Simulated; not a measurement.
Relaxed bulk ScAl:

```cif
data_structure
_symmetry_space_group_name_H-M 'Pm-3m'
_symmetry_Int_Tables_number 221
_cell_length_a 3.3791
_cell_length_b 3.3791
_cell_length_c 3.3791
_cell_angle_alpha 90.000
_cell_angle_beta 90.000
_cell_angle_gamma 90.000
_cell_volume 38.58
loop_
_atom_site_label
_atom_site_type_symbol
_atom_site_symmetry_multiplicity
_atom_site_Wyckoff_symbol
_atom_site_fract_x
_atom_site_fract_y
_atom_site_fract_z
_atom_site_occupancy
Sc1 Sc 1 b 0.50000 0.50000 0.50000 1
Al1 Al 1 a 0.00000 0.00000 0.00000 1
```

Miller indices refer to the conventional cell of Pm-3m (No. 221), a = 3.379 Å, b = 3.379 Å, c = 3.379 Å, α = 90.00°, β = 90.00°, γ = 90.00°.

The (100) slab of 8 planes, 11.8 Å thick with 15 Å of vacuum as cut; outer planes Al (top) and Sc (bottom).

The calculation used DFT PBE, scalar-relativistic, plane waves, PAW. Plane waves to 420 eV, a k mesh through Γ of 10×10×1 on the computed 8-atom cell and Gaussian smearing (0.10 eV); no spin polarisation. A dipole correction removes the field between periodic images along c.

With the atoms at the bulk's places:

```json
{
 "Surface energy (mean of both faces)": "1.54 J/m²",
 "Work function": "3.72 eV (top), 3.37 eV (bottom)",
 "Dipole of the slab along +c, per cell": "-0.02 e·Å"
}
```

Question: What changes when all atoms relax within this surface cell and its symmetry?

Answer: The energy falls by 0.030 J/m² a face, and the largest move is 0.09 Å.

For the relaxed slab, the surface energy (mean of both faces) is 1.51 J/m², the work function is 3.79 eV (top), 3.36 eV (bottom) and the dipole of the slab along +c, per cell is -0.03 e·Å.

```
plane (bottom to top) atoms spacing to next, bulk (Å) relaxed (Å) change (%)
                    1     Sc                      1.690        1.625        -3.8
                    2     Al                      1.690        1.734        +2.6
                    3     Sc                      1.690        1.682        -0.4
                    4     Al                      1.690        1.698        +0.5
                    5     Sc                      1.690        1.716        +1.5
                    6     Al                      1.690        1.710        +1.2
                    7     Sc                      1.690        1.543        -8.6
                    8     Al
```

Wall times, where recorded: PBE cell relaxation (2 atoms), 4.8 s on 2 threads of AMD EPYC 7R43 (Zen 3); PBE single point (2 runs, 2 to 8 atoms), 2.7 to 30 s each on one thread of Arm Neoverse V1; PBE relaxation (8 atoms), 1.8 min on one thread of Arm Neoverse V1. Launch command of the longest: `dft run input.yaml --threads 1 --pin off --max-ram 2560MiB --backend cpu --events-out ev --progress --plain --runs-dir out`. Each time covers all that its run computed. The hosts were shared, and the program was a development build.
